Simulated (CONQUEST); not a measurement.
## NbRu under changes of volume

One of the cells (16.139 Å³/atom); the others are scaled copies at fixed shape and fractional positions:

```xyz
2
Lattice="3.1840 0.0000 0.0000 0.0000 3.1840 0.0000 0.0000 0.0000 3.1840" Properties=species:S:1:pos:R:3 pbc="T T T"
Ru    1.5920    1.5920    1.5920
Nb    0.0000    0.0000    0.0000
```

| Item | Value |
| --- | --- |
| Program | CONQUEST 1.3 |
| Functional | PBE |
| Potentials or basis | PseudoDojo NC PBE, DZP, grid of 32 × 32 × 32 points |
| k mesh | 8 × 8 × 8 |
| Occupations | fermi-dirac, width 0.05 eV |
| Spin | no spin polarisation |

| volume (Å³/atom) | energy over the lowest point (meV/atom) | pressure (GPa) |
| --- | --- | --- |
| 15.171 | ? | ? |
| 15.494 | 20.55 | 11.0 |
| 15.817 | 4.35 | 4.8 |
| 16.139 | 0.00 | 0.2 |
| 16.462 | 3.81 | -3.9 |
| 16.785 | 17.36 | -8.7 |
| 17.108 | 37.89 | -11.5 |

Problem. What does the run at 15.171 Å³/atom give?

Solution. Energy over the lowest point 48.00 meV/atom; pressure 16.6 GPa.

Worked out: A Birch-Murnaghan fit of order 3 (a polynomial in V^(-2/3)) to the other rows has its minimum at 16.14 Å³/atom with B0 = V·E''(V) = 238 GPa and B' = 5.0. It gives 48.64 meV/atom at 15.171 Å³/atom, against the run's 48.00, and -dE/dV = 17.3 GPa, against 16.6.

Energies are extrapolated to zero smearing.

Caveats: the basis of atomic orbitals isn't converged, which shifts pressures, moduli and gaps.

Time and hardware: 7 timed runs behind this (PBE equation of state) took 1.7 to 2.5 min of wall time each (median 1.9 min), on one thread of Intel Xeon Platinum 8488C (Sapphire Rapids). Launch command: `OMP_NUM_THREADS=1 Conquest`. The hosts were shared with other jobs, which can slow a run.
